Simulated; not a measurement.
Structure: a 10-atom cell of Al2O3 (C2/c) from a materials database, at its r2SCAN minimum. Space group C2/c (No. 15), monoclinic; conventional cell a = 8.739 Å, b = 5.705 Å, c = 5.090 Å, β = 114.4°, 11.55 Å³ an atom. Al is surrounded by 5 O at 1.76–1.99 Å; O is surrounded by 3 Al at 1.76–1.88 Å; O is surrounded by 4 Al at 1.86–1.99 Å.

```yaml
crystal:
  lattice:
    - [4.36930, -2.85257, 0.02472]
    - [4.36930, 2.85257, 0.02472]
    - [-2.13101, 0.00000, 4.62286]
  atoms:
    - { symbol: Al, position: [0.07428, 0.25614, 0.57990] }
    - { symbol: Al, position: [0.92572, 0.74386, 0.42010] }
    - { symbol: Al, position: [0.25614, 0.07428, 0.07990] }
    - { symbol: Al, position: [0.74386, 0.92572, 0.92010] }
    - { symbol: O, position: [0.17706, 0.39528, 0.34978] }
    - { symbol: O, position: [0.04146, 0.95854, 0.25000] }
    - { symbol: O, position: [0.60472, 0.82294, 0.15022] }
    - { symbol: O, position: [0.82294, 0.60472, 0.65022] }
    - { symbol: O, position: [0.95854, 0.04146, 0.75000] }
    - { symbol: O, position: [0.39528, 0.17706, 0.84978] }
```

The questions ask for values computed with an electronic-structure code on this geometry. Calculated for a static, non-magnetic cell.

Question: What gap does r2SCAN give, and where are the band edges?

Answer: r2SCAN gives an indirect gap of 5.43 eV, from k = (-0.104, -0.104, 0.073) to Γ; the least direct gap is 5.44 eV at Γ. Least and direct gap differ so little that the kind isn't settled.

Question: What does HSE06 give for the gap (4×4×4 mesh)?

Answer: HSE06 gives an indirect gap of 6.54 eV, from k = (-0.104, -0.104, 0.073) to Γ; the least direct gap is 6.55 eV at Γ. Least and direct gap differ so little that the kind isn't settled. The gap differs by +1.11 eV from r2SCAN's.

Question: How does the gap change from r2SCAN to PBE0 (4×4×4)?

Answer: With PBE0 the valence top lies at k = (-0.104, -0.104, 0.073) and the conduction bottom at Γ, 7.29 eV higher; the smallest vertical gap, at Γ, is 7.30 eV. Least and direct gap differ so little that the kind isn't settled. The gap differs by +1.86 eV from r2SCAN's.

Question: Roughly how does the cost of the HSE06 run (4×4×4) compare with r2SCAN's (6×6×6)?

Answer: About 8 times as much (4 core-minutes against 30 core-seconds, on 4 threads of Arm Neoverse V2, on a shared host).

Question: Relaxed again with PBEsol, is the cell stable at the zone centre, and where do its optical modes lie?

Answer: The zone-centre optical frequencies run from 189 to 863 cm⁻¹, none imaginary (the rest of the zone wasn't tested). With the long-range field the highest mode reaches 985 cm⁻¹.

Where an edge lies off the special points, it is a point of the mesh or the k point where a search put PBE's edge or least direct gap, reused for the other functionals, whose own edges may lie a little apart.

Coordinates of k points refer to the reciprocal vectors of the primitive cell of the runs.

The meshes of the hybrids are coarse, so their gaps aren't converged to the digits shown.

PBE's own run along the path (4.79 eV) came before the search for the edges and missed one, so it isn't listed.
